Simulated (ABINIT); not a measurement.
Input of an ABINIT 10.8.3 (patched build) run:

File run.abi:

```
pp_dirpath "./"
pseudos "Rh.GGA_PBE-JTH.xml, Mn.GGA_PBE-JTH.xml"

acell 3*1.0 Angstrom
rprim
     2.7789296501     0.0000000000     0.0000000000
     0.0000000000     2.7789296501     0.0000000000
     0.0000000000     0.0000000000     3.5600000000
ntypat 2
znucl 45 25
natom 2
typat 1 2
xred
     0.5000000000     0.5000000000     0.5000000000
     0.0000000000     0.0000000000     0.0000000000

ecut 26.0
pawecutdg 48.0
pawxcdev 0

kptopt 1
ngkpt 10 10 8
nshiftk 1
shiftk 0.0 0.0 0.0

ixc 11

nband 22
occopt 5
tsmear 0.1 eV

nsppol 2
spinat
     0.0000000000     0.0000000000     0.6000000000
     0.0000000000     0.0000000000     4.0000000000

nstep 100
tolvrs 1.0e-9

iomode 3
prtwf 0
prtden 0
prteig 0
prtebands 0
enunit 2
```

Potentials or basis: JTH PAW PBE v2.0.

Run with:

```bash
$ abinit run.abi > log 2>&1
```

Task: Estimate the pressure.

Result: 0.1 GPa.

Task: Predict the net moment.

Result: 3.32 μB per cell.

Task: Estimate the band gap on the k mesh.

Result: None (metal or under the smearing width).

Task: Predict the site moments.

Result: Rh +0.06; Mn +3.13 μB.

Stress tensor (GPa, compression positive):
```
 2.10  0.00  0.00
 0.00  2.10  0.00
 0.00  0.00 -3.95
```

Caveat: small starting moments can end in a higher magnetic state in this program.

Timing: the PBE single point behind this (2 atoms in its input) took 5.7 min of wall time on one thread of Arm Neoverse V2. The host was shared, so the time is rough.
